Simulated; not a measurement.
YSi2Os2: convergence with k mesh

Input of the first run (k mesh 3 × 3 × 3); the others differ in this setting and in those tied to it:

File input.yaml:

```yaml
crystal:
  lattice:
    - [-2.0677, 2.0677, 4.8454]
    - [2.0677, -2.0677, 4.8454]
    - [2.0677, 2.0677, -4.8454]
  atoms:
    - { symbol: Os, position: [0.25, 0.75, 0.5] }
    - { symbol: Os, position: [0.75, 0.25, 0.5] }
    - { symbol: "Y", position: [0.0, 0.0, 0.0] }
    - { symbol: Si, position: [0.625, 0.625, 0.0] }
    - { symbol: Si, position: [0.375, 0.375, 0.0] }
hamiltonian:
  xc: pbe
  pseudopotentials: { kind: nc, source: spms }
kpoints:
  mp_grid: { grid: [3, 3, 3] }
scf:
  occupations: { method: cold, width: 0.1 }
output:
  forces: true
  stress: true
  eigenvalues: true
```

Potentials or basis: SPMS NC.

Run with:

```bash
$ dft run input.yaml --threads 2 --pin off --max-ram 5632MiB --backend cpu --events-out ev --progress --plain --runs-dir out
```

Hardware: 2 threads of Arm Neoverse V1, on a shared host.

```csv
k mesh,"energy less the tightest run, at zero smearing (meV/atom)",pressure (GPa),largest force (eV/Å),SCF cycles,CPU time (s),peak memory (GiB)
3 × 3 × 3,0.28,1.71,0.321,8,1.5,0.29
4 × 4 × 4,-11.00,2.19,0.419,7,3.2,0.31
5 × 5 × 5,-1.03,2.35,0.462,8,3.5,0.32
7 × 7 × 7,0.49,2.38,0.320,8,7.5,0.35
8 × 8 × 8,1.15,2.40,0.305,8,11,0.37
10 × 10 × 10,0.48,2.38,0.311,8,19,0.42
12 × 12 × 12,0.97,2.38,0.305,8,28,0.5
15 × 15 × 15,0.00,2.35,0.294,8,49,0.65
```

Against the tightest run, the energy stays within 1 meV/atom from 10 × 10 × 10 on; the pressure stays within 0.1 GPa from 5 × 5 × 5 on. Not settled before the last step: the largest force (to 0.005 eV/Å). Meshes of other sizes hit other points, so gaps and Fermi surfaces needn't settle smoothly. The tightest run that finished is the yardstick and may itself not be fully converged.

Caveat, for the tightest run too: the cell's inner coordinates are idealised or old, which leaves forces on the atoms. The run has no spin-orbit coupling, so splittings on Os are missing.
